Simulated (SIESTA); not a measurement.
Crystal: TaRu.

```xyz
2
Lattice="3.1870 0.0000 0.0000 0.0000 3.1870 0.0000 0.0000 0.0000 3.1870" Properties=species:S:1:pos:R:3 pbc="T T T"
Ta    1.5935    1.5935    1.5935
Ru    0.0000    0.0000    0.0000
```

```yaml
Program: SIESTA 5.4.2
Task: relaxation of cell and atoms
Functional: PBEsol
Potentials_or_basis: PseudoDojo 0.4 standard (PBEsol files)
Basis: DZP (energy shift 0.003 Ry; two zetas on semicore shells)
Grid_cutoff: 1200 Ry
Energy_shift: 0.003 Ry
k_mesh: 6 × 6 × 6
Occupations: fermi-dirac, width 0.05 eV
Spin: no spin polarisation
```

At the start: pressure -9.6 GPa; volume 16.19 Å³/atom.

How do energy, volume and symmetry change on relaxing?

Over 6 steps the energy falls by 19.3 meV/atom and the volume is 15.60 Å³/atom (-3.6 %); space group Pm-3m (No. 221, to 0.05 Å).

The path:
```tsv
step	energy change (eV)	largest force (eV/Å)	pressure (GPa)	volume (Å³)
1	0.0000	0.0000	-9.65	32.37
2	-0.0090	0.0000	-8.50	32.21
3	-0.0386	0.0000	0.61	31.12
4	-0.0386	0.0000	-0.18	31.21
5	-0.0386	0.0000	0.05	31.18
6	-0.0386	0.0000	-0.02	31.19
```

Final structure:
```
Ta Ru
1.0
     3.14785    0.00000    0.00000
     0.00000    3.14785    0.00000
     0.00000    0.00000    3.14785
Ta Ru
1 1
Direct
  0.50000 0.50000 0.50000
  0.00000 0.00000 0.00000
```

Caveat: short orbitals over semicore shells can move pressures by several GPa; the basis of atomic orbitals isn't converged, which shifts pressures, moduli and gaps.

Cost: the PBEsol cell relaxation behind this (2 atoms in its input) took 5.8 min of wall time on one thread of AMD EPYC 9R45 (Zen 5). The command was `siesta < TaRu.fdf > TaRu.out 2>&1`. The host was shared with other jobs.
